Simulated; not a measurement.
Clean, relaxed (100) surface of Ti, space group Fm-3m (No. 225) (top face towards +c; held atoms: 1, 2, 3, 4, 5, 6, 7, 8):

```
CELL_PARAMETERS angstrom
5.71028 0.00000 0.00000
0.00000 5.71028 0.00000
0.00000 0.00000 22.05667
ATOMIC_POSITIONS crystal
Ti 0.25000 0.25000 0.36270
Ti 0.25000 0.75000 0.36270
Ti 0.75000 0.25000 0.36270
Ti 0.75000 0.75000 0.36270
Ti 0.50000 0.50000 0.45423
Ti 0.50000 0.00000 0.45423
Ti 0.00000 0.50000 0.45423
Ti 0.00000 0.00000 0.45423
Ti 0.75000 0.75000 0.55049
Ti 0.75000 0.25000 0.55049
Ti 0.25000 0.75000 0.55049
Ti 0.25000 0.25000 0.55049
Ti 0.00000 0.00000 0.63706
Ti 0.00000 0.50000 0.63706
Ti 0.50000 0.00000 0.63706
Ti 0.50000 0.50000 0.63706
```

These are results of an electronic-structure code, DFT PBE+D3(BJ), scalar-relativistic, plane waves, PAW, not measurements. Plane waves to 420 eV, a k mesh through Γ of 4×4×1 on the computed 18-atom cell and Gaussian smearing (0.10 eV); no spin polarisation. A dipole correction removes the field between periodic images along c.

Br2 is put on the top face, one molecule per 32.6 Å², and relaxed from 2 starts; the cell is lengthened along c to keep the vacuum. E_ads is per molecule, from the clean relaxed slab and the free relaxed molecule; negative means bound; no zero-point or thermal terms, forces under 0.04 eV/Å, and the free molecule is spin-polarised where open-shell. Heights count from the highest slab atom. Δp counts per cell along +c.

```tsv
start	E_ads (eV)	molecule	lowest atom's height (Å)	shortest contact	Δφ top (eV)	Δp (e·Å)
flat, lowest atom Br over a top Ti site	-7.52	splits into Br + Br	1.91	Br–Ti 2.77 Å	-0.20	+0.035
random tilt, lowest atom Br over a hollow over Ti site	-7.52	splits into Br + Br	1.91	Br–Ti 2.78 Å	-0.20	+0.035
```

Each end is the local minimum that its start leads to. The pieces were run without spin polarisation.

The reference crystal is the fcc form of Ti, which isn't its usual structure.

Wall times, where recorded: PBE+D3(BJ) cell relaxation, 2.9 s; PBE+D3(BJ) single point (3 runs, 2 to 18 atoms), 1.8 to 26 s each; PBE+D3(BJ) relaxation (4 runs, 2 to 18 atoms), 9 s to 12 min each. They ran on 4 threads of various Arm Neoverse and Intel Xeon processors. Launch command of the longest: `dft run input.yaml --threads 4 --pin off --max-ram 10240MiB --backend cpu --events-out ev --progress --plain --runs-dir out`. Each time covers all that its run computed. The hosts were shared, and the program was a development build.
